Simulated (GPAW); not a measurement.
Zn:

```
CELL_PARAMETERS angstrom
2.67000 0.00000 0.00000
-1.33500 2.31229 0.00000
0.00000 0.00000 4.96600
ATOMIC_POSITIONS crystal
Zn 0.66667 0.33333 0.75000
Zn 0.33333 0.66667 0.25000
```

| Quantity | Value |
| --- | --- |
| Program | GPAW 26.7.0 |
| Task | relaxation of cell and atoms |
| Functional | RPBE |
| Dispersion | D4 |
| Potentials or basis | the program's PAW data sets (release 1.2.1) made for this functional |
| Cutoff | 600 eV |
| Basis | pw |
| k mesh | 8 × 8 × 4 |
| Occupations | fermi-dirac, width 0.05 eV |
| Spin | no spin polarisation |

At the start: pressure -3.8 GPa; volume 15.33 Å³/atom.

**Question.** How do energy, volume and symmetry change on relaxing?

**Answer.** Over 9 steps the energy falls by 46.5 meV/atom and the volume is 14.23 Å³/atom (-7.2 %); space group P6_3/mmc (No. 194, to 0.05 Å).

Step by step:
```
step  energy change (eV)  largest force (eV/Å)  pressure (GPa)  volume (Å³)
   1              0.0000                0.0000           -3.78        30.66
   2             -0.0073                0.0000           -3.38        30.42
   3             -0.0371                0.0001            6.68        26.76
   4             -0.0524                0.0002            1.12        28.28
   5             -0.0601                0.0001            1.65        28.03
   6             -0.0753                0.0001            4.57        27.22
   7             -0.0868                0.0001            1.95        27.91
   8             -0.0922                0.0001            0.65        28.27
   9             -0.0930                0.0001            0.03        28.47
```

Final structure:
```xyz
2
Lattice="2.7041 0.0000 0.0000 -1.3521 2.3418 0.0000 0.0000 0.0000 4.4950" Properties=species:S:1:pos:R:3 pbc="T T T"
Zn    1.3521    0.7806    3.3713
Zn    0.0000    1.5612    1.1237
```

Caveat: the real-space grid changes only in steps as the cell moves; pairwise dispersion overbinds metals, which lowers pressure and volume.

Cost: the RPBE+D4 cell relaxation behind this (2 atoms in its input) needed 1.8 min (wall time) on one thread of Arm Neoverse V1. The host was shared with other jobs, which can slow a run.
